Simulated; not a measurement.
Runs of the program on TiPd. It takes space group Pm-3m (No. 221, cubic). Conventional cell: a = 3.180 Å, b = 3.180 Å, c = 3.180 Å, α = 90.00°, β = 90.00°, γ = 90.00°. Around Pd (site symmetry m-3m) lie 8 Ti at 2.75 Å. Ti (site symmetry m-3m) has 8 Pd at 2.75 Å as nearest neighbours.

| task | level | cell | k mesh | cutoff (eV) | smearing | basis error allowed | mesh quality | gap on the mesh (eV) | pressure (GPa) | relaxed volume (Å³/atom) |
| --- | --- | --- | --- | --- | --- | --- | --- | --- | --- | --- |
| relaxation of cell and atoms | PBE+D3(BJ) | relaxed | 8 × 8 × 8 | - | fermi-dirac 0.05 eV | 0.001 eV/atom | not flagged | - | 0.0 | 15.35 |
| relaxation of cell and atoms | RPBE+D3(BJ) | relaxed | 8 × 8 × 8 | - | fermi-dirac 0.05 eV | 0.001 eV/atom | not flagged | - | 0.0 | 13.05 |
| elastic constants | PBEsol | as given | 6 × 6 × 6 | 269 | fermi-dirac 0.05 eV | 0.001 eV/atom | coarse | none | -7.3 | - |
| single point | PBE | as given | 4 × 4 × 4 | 217 | fermi-dirac 0.02 eV | 0.004 eV/atom | coarse | none | (b) | - |
| band structure | PBEsol | as given | 8 × 8 × 8 | 253 | fermi-dirac 0.05 eV | 0.001 eV/atom | not flagged | - | -6.9 | - |
| relaxation of cell and atoms | revPBE | relaxed | 8 × 8 × 8 | - | fermi-dirac 0.05 eV | 0.001 eV/atom | not flagged | - | 0.0 | (a) |
| relaxation of cell and atoms | PBE | relaxed | 8 × 8 × 8 | - | fermi-dirac 0.05 eV | 0.001 eV/atom | not flagged | - | 0.0 | 16.03 |

Alike in all rows: potentials or basis all-electron LAPW, scalar-relativistic; no spin polarisation.

Question: Estimate the missing entries.

Answer: (a) 16.32; (b) -0.8.

Caveats: some runs use coarse meshes; the k mesh is thin for a metal, which can move the energy by tens of meV per atom (some runs); the volume moved by over 15 % (some runs); the volume moved by -19 % from the deposited cell, more than functionals usually miss (some runs); a metal's response needs a denser mesh (some runs); the cell is more than 3 GPa from zero pressure, which shifts response properties (some runs); the elastic tensor has a negative eigenvalue, so either the cell is unstable as it stands or the mesh is too thin (some runs).

A k mesh can miss the band edges, and the runs leave out spin-orbit coupling on Pd.

A gap of «none» marks a metal or a gap under the smearing width.

The runs don't all hold the same shells in valence.

Wall time of the runs with 2 atoms in the input: PBE single point, 2.5 s; PBEsol band structure, 13 s; PBE cell relaxation, 25 s; revPBE cell relaxation, 28 s; RPBE+D3(BJ) cell relaxation, 36 s; PBE+D3(BJ) cell relaxation, 36 s; PBEsol elastic-constant run, 54 s. They ran on one thread of Arm Neoverse V2. Launch command: `dft run input.yaml --threads 1 --pin off --max-ram 3072MiB --backend cpu --events-out ev --progress --plain --runs-dir out`. The times give a sense of scale, and aren't a controlled comparison. The hosts were shared with other jobs. The program was a development build.
